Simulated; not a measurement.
# TiRh: a run for elastic constants

The task is a run for elastic constants on TiRh. The structure is shown as the input types it.

Program: an electronic-structure code. Level of theory: DFT, PBEsol, PAW with the program's default frozen-core files, scalar-relativistic; elastic constants from stresses of strained cells. These are calculated values, not measurements.

3 further runs of the same task are left out: 2 that didn't finish, 1 set aside as unsound or not needed.

**1. The starting structure**

Symmetry: P4/mmm, No. 123, tetragonal system. The conventional cell has a = 2.813 Å, b = 2.813 Å, c = 3.263 Å, α = 90.00°, β = 90.00°, γ = 90.00°. Ti (site symmetry 4/mmm) has 8 Rh at 2.57 Å and 4 Ti at 2.81 Å as nearest neighbours. Around Rh (site symmetry 4/mmm) lie 8 Ti at 2.57 Å and 4 Rh at 2.81 Å.

Structure file:

```
CELL_PARAMETERS angstrom
2.81293 0.00000 0.00000
0.00000 2.81293 0.00000
0.00000 0.00000 3.26273
ATOMIC_POSITIONS crystal
Ti 0.50000 0.50000 0.50000
Rh 0.00000 0.00000 0.00000
```

**2. The calculation**

Contents of input.yaml:

```yaml
crystal:
  lattice:
    - [2.81293109151, 0.0, 0.0]
    - [0.0, 2.81293109151, 0.0]
    - [0.0, 0.0, 3.26273172]
  atoms:
    - { symbol: Ti, position: [0.5, 0.5, 0.5] }
    - { symbol: Rh, position: [0.0, 0.0, 0.0] }
kpoints:
  mp_grid: { grid: [16, 16, 14] }
scf:
  occupations: { method: fermi_dirac, width: 0.1 }
  max_iter: 60
hamiltonian:
  xc: pbesol
  pseudopotentials: { kind: paw }
elastic:
  mode: relaxed_ion
  stencil: two_point
  amplitude: 0.005
basis:
  ecutwfc: "120 eV"
```

On the command line:

```console
$ dft run input.yaml --threads 1 --pin off --max-ram 2560MiB --backend cpu --events-out ev --progress --plain --runs-dir out
```

What happens when this is run?

The run converged and reported no error, with warnings (cutoff below recommended, elastic members on another state). It gives a pressure of 237 GPa, which is large; a structure far from rest gives such values too, whatever the setting.

The suspect setting: basis.ecutwfc is 120 eV. With so few plane waves the basis is incomplete by a wide margin. The potentials' recommended cutoff is 420 eV.

To check: delete basis.ecutwfc (the default then holds).

Of two timed runs behind this (inputs of 2 atoms), the shorter took 30 s of wall time and the longer 72 s, on one thread of Intel Xeon 6975P-C (Granite Rapids). Among them: PBEsol elastic-constant run, 72 s. The hosts were shared with other jobs. The program was a development build.
